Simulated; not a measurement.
**What a change of settings does to a run on BaCd**

The cell is the one relaxed in the Materials Project (mp-527), not relaxed further here; entries there can be hypothetical. The listed cell was then made from it by scaling, straining or moving an atom.

First run: DFT, PBEsol, PAW with the program's default frozen-core files, scalar-relativistic.

Command: `dft run input.yaml --threads 1 --pin off --max-ram 2048MiB --backend cpu --events-out ev --progress --plain --runs-dir out` The run took about 5.1 s on 1 thread of a shared machine.

```yaml
crystal:
  lattice:
    - [4.2234358059, 0.0, 0.0]
    - [0.0, 4.2234358059, 0.0]
    - [0.0, 0.0, 4.2234358059]
  atoms:
    - { symbol: Ba, position: [0.0, 0.0, 0.0] }
    - { symbol: Cd, position: [0.5, 0.5, 0.5] }
kpoints:
  mp_grid: { grid: [9, 9, 9] }
scf:
  occupations: { method: fermi_dirac, width: 0.08 }
hamiltonian:
  xc: pbesol
  pseudopotentials: { kind: paw }
output:
  forces: true
  stress: true
  eigenvalues: true
  efg: { contact_densities: true }
```

Result: converged; pressure -1.19 GPa; no gap on the k mesh; 6 SCF iterations.

No spin–orbit coupling, which matters for the heavy atoms here.

The input is then changed:

```diff
@@ -8,5 +8,5 @@
     - { symbol: Cd, position: [0.5, 0.5, 0.5] }
 kpoints:
-  mp_grid: { grid: [9, 9, 9] }
+  mp_grid: { grid: [4, 4, 4] }
 scf:
   occupations: { method: fermi_dirac, width: 0.08 }
@@ -19,3 +19,7 @@
   eigenvalues: true
   efg: { contact_densities: true }
+  write_density: true
+  write_potential: true
+  elf: true
+  volumetric_format: npy
```

(1) What does the second run give?

## Answers

(1) It converged; energy at zero smearing +20.9 meV/atom from the first run; pressure -1.37 GPa; no gap on the k mesh; 6 SCF iterations.
